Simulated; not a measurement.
# What moves the pressure of Ti?

```xyz
2
Lattice="2.9500 0.0000 0.0000 -1.4750 2.5548 0.0000 0.0000 0.0000 4.6860" Properties=species:S:1:pos:R:3 pbc="T T T"
Ti    0.0000    1.7032    1.1715
Ti    1.4750    0.8516    3.5145
```

Atoms are numbered in the order listed.

The cell is COD entry 9008517, as deposited and not checked against the literature; nothing was relaxed.

The calculation used an electronic-structure code, DFT, PBE, all-electron LAPW, scalar-relativistic.

The runs use a Γ-centred 13×13×7 k mesh, Fermi–Dirac smearing of 0.08 eV, basis error target 0.5 meV/atom, no spin polarisation.

In this reference run the pressure is -1.6 GPa (positive in compression). Each change below is made alone, on the same k mesh, with fractional coordinates held unless an atom is moved; x, y and z are the Cartesian axes.

(1) Order the changes by the shift of the pressure, most negative first.
A. volume scaled by 0.99
B. functional r2scan
C. equal xy, yz and zx engineering shear strains of +2 %
D. volume scaled by 1.03
E. volume scaled by 0.97
F. no relativity

## Answers

(1) D (-3.0 GPa), B (-0.6 GPa), C (0.0 GPa), F (+0.4 GPa), A (+1.1 GPa), E (+3.4 GPa).

Run times: 7 timed runs behind this (inputs of 2 atoms) took 6.7 to 41 s of wall time each (median 11 s), on one thread of Intel Xeon 6975P-C (Granite Rapids), where recorded. Some hosts were shared, and the program was a development build.
